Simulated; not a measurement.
Structure optimisation: cerium, fcc

The calculation used DFT, RPBE, plane waves (420 eV) with PAW, scalar-relativistic. The PAW files were generated under PBE, with cores re-solved for the functional.

k-point mesh 9×9×6, Fermi-Dirac smearing 0.05 eV, starting moments 1.00, -1.00 μB. Cell and atoms relax.

Starting structure:

```
Ce
1.0
     3.64952    0.00000    0.00000
     0.00000    3.64952    0.00000
     0.00000    0.00000    5.16120
Ce
2
Cartesian
  0.0000 0.0000 0.0000
  1.8248 1.8248 2.5806
```

**Question.** The pressure at the start is -3.8 GPa. By how much does the volume change?

**Answer.** From 34.37 to 27.90 Å³ per atom, -18.8 %. The final cell has a = 3.411 Å, c = 4.796 Å (c/a = 1.406).

**Question.** How much energy does the relaxation gain?

**Answer.** 101.4 meV per atom.

**Question.** Which magnetic state does it end in?

**Answer.** non-magnetic.

Semilocal functionals give the collapsed, α-like volume of cerium.

With an open f shell the SCF can settle in more than one state.

The RPBE relaxation behind this (2 atoms in its input) took 35 s on 4 threads (processor not recorded). The program was a development build.
